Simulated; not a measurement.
# Polymorphs of Os

Theory: DFT PBEsol, scalar-relativistic, plane waves, PAW. All cells share a 420 eV cutoff and Γ-centred k meshes spaced at most 0.3 Å⁻¹ (0.19 for metals, 2π included).

Temperature and zero-point effects are left out. Larger cells and other orderings weren't all tried, so the list isn't exhaustive. For metals, differences of a few meV/atom aren't resolved. Spin–orbit coupling is left out. No run is spin-polarised.

| # | started from | space group | atoms | V (Å³/atom) | ΔE (meV/atom) | gap on mesh (eV) |
| --- | --- | --- | --- | --- | --- | --- |
| 1 | database cell | P6_3/mmc (No. 194) | 2 | 13.9 | 0 | 0.00 |
| 2 | samarium (9R) type | R-3m (No. 166) | 3 | 13.9 | 46 | 0.00 |
| 3 | dhcp type | P6_3/mmc (No. 194) | 4 | 13.9 | 103 | 0.00 |
| 4 | database cell | Fm-3m (No. 225) | 1 | 13.9 | 139 | 0.00 |
| 5 | database cell | P2_1/c (No. 14) | 8 | 14.4 | 249 | 0.00 |
| 6 | omega type | P6/mmm (No. 191) | 3 | 14.3 | 374 | 0.00 |
| 7 | alpha-gallium type, changed | I4/mmm (No. 139) | 2 | 15.7 | 576 | 0.00 |
| 8 | beta-tungsten (A15) type | Pm-3n (No. 223) | 8 | 14.4 | 656 | 0.00 |
| 9 | black phosphorus type, changed | Cmce (No. 64) | 4 | 15.0 | 858 | 0.00 |
| 10 | bcc type | Im-3m (No. 229) | 1 | 14.4 | 925 | 0.00 |
| 11 | simple hexagonal type | P6/mmm (No. 191) | 1 | 15.3 | 1211 | 0.00 |
| 12 | alpha-boron type | R-3m (No. 166) | 12 | 19.3 | 1244 | 0.00 |
| 13 | beta-tin type | I4_1/amd (No. 141) | 2 | 15.6 | 1287 | 0.00 |
| 14 | diamond type | Fd-3m (No. 227) | 2 | 20.8 | 1502 | 0.00 |
| 15 | lonsdaleite type | P6_3/mmc (No. 194) | 4 | 20.8 | 1521 | 0.00 |
| 16 | simple cubic type | Pm-3m (No. 221) | 1 | 16.2 | 1632 | 0.00 |
| 17 | graphite type, changed | P6_3/mmc (No. 194) | 4 | 18.2 | 1935 | 0.00 |

The lowest structure: Space group P6_3/mmc (No. 194), hexagonal, a = 2.727 Å, c = 4.313 Å. Around Os lie 12 Os at 2.67–2.73 Å.

```xyz
2
Lattice="2.7272 0.0000 0.0000 -1.3636 2.3619 0.0000 0.0000 0.0000 4.3133" Properties=species:S:1:pos:R:3 pbc="T T T"
Os    0.0000    1.5746    1.0783
Os    1.3636    0.7873    3.2350
```

The second: Space group R-3m (No. 166), trigonal, a = 2.723 Å, c = 19.514 Å. Around Os on Wyckoff site a (1 atom of the primitive cell) lie 12 Os at 2.70–2.72 Å; Os on Wyckoff site c (2 atoms of the primitive cell) has 12 Os at 2.63–2.72 Å.

Timing: 26 of the runs behind this (PBEsol cell relaxation) needed 2.5 s to 9.2 min of wall time each (median 39 s), on 1 to 4 threads of Intel Xeon 6975P-C (Granite Rapids) or Intel Xeon Platinum 8488C (Sapphire Rapids), where recorded. Some hosts were shared, so the times are rough. The program was a development build.
